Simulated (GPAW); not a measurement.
Cu3N, 4 atoms in the cell. The structure is cubic, space group Pm-3m (No. 221). Conventional cell: a = 3.807 Å, b = 3.807 Å, c = 3.807 Å, α = 90.00°, β = 90.00°, γ = 90.00°. Cu (site symmetry 4/mmm) has 2 N at 1.90 Å as nearest neighbours. Around N (site symmetry m-3m) lie 6 Cu at 1.90 Å. 

| Quantity | Value |
| --- | --- |
| Program | GPAW 26.7.0 |
| Task | equation of state |
| Functional | LDA |
| Potentials or basis | the program's PAW data sets (release 1.2.1) made for this functional |
| Cutoff | 800 eV |
| Basis | pw |
| k mesh | 6 × 6 × 6 |
| Occupations | fermi-dirac, width 0.05 eV |
| Spin | no spin polarisation |
| Hubbard terms | Cu d U = 5 eV |
| Maxiter | 150 |
| Eos scales | [0.94, 0.96, 0.98, 1.0, 1.02, 1.04, 1.06] |

Potentials or basis: the program's PAW data sets (release 1.2.1) made for this functional, pw.

Command:

```sh
$ OMP_NUM_THREADS=1 python run.py
```

Hardware: 1 thread of Arm Neoverse V2, on a shared host.

Question: How long does it take, and how much memory?

Answer: Wall time 3.6 min on 1 thread of Arm Neoverse V2, with other jobs on the host, peak memory 0.33 GiB. Counts: scf iterations 77, plane waves 2688, bands 37, k points 20.
